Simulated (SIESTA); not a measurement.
Crystal: InTe.

```
Te In
1.0
     0.00000    3.08000    3.08000
     3.08000    0.00000    3.08000
     3.08000    3.08000    0.00000
Te In
1 1
Direct
  0.50000 0.50000 0.50000
  0.00000 0.00000 0.00000
```

```yaml
Program: SIESTA 5.4.2
Task: relaxation of cell and atoms
Functional: PBE
Potentials_or_basis: PseudoDojo 0.4 standard (PBE files)
Basis: DZP (energy shift 0.003 Ry; two zetas on semicore shells)
Grid_cutoff: 750 Ry
Energy_shift: 0.003 Ry
k_mesh: 6 × 6 × 6
Occupations: fermi-dirac, width 0.05 eV
Spin: no spin polarisation
```

At the start: pressure 3.7 GPa; volume 29.22 Å³/atom.

Where does the relaxation end?

Over 4 steps the energy falls by 26.0 meV/atom and the volume is 31.73 Å³/atom (+8.6 %); space group Fm-3m (No. 225, to 0.05 Å).

Step by step:
| step | energy change (eV) | largest force (eV/Å) | pressure (GPa) | volume (Å³) |
| --- | --- | --- | --- | --- |
| 1 | 0.0000 | 0.0000 | 3.70 | 58.44 |
| 2 | -0.0043 | 0.0000 | 3.50 | 58.63 |
| 3 | -0.0504 | 0.0000 | 0.68 | 62.39 |
| 4 | -0.0520 | 0.0000 | 0.02 | 63.47 |

Final structure:
```xyz
2
Lattice="0.0003 3.1661 3.1661 3.1661 0.0003 3.1661 3.1661 3.1661 0.0003" Properties=species:S:1:pos:R:3 pbc="T T T"
Te    3.1663    3.1663    3.1663
In    0.0000    0.0000    0.0000
```

Caveat: the basis of atomic orbitals isn't converged, which shifts pressures, moduli and gaps.

Timing: a run of the PBE cell relaxation behind this (2 atoms in its input) needed 2.4 min on one thread of Intel Xeon 6975P-C (Granite Rapids). The command was `siesta < InTe.fdf > InTe.out 2>&1`. The host was shared, so the time is rough.
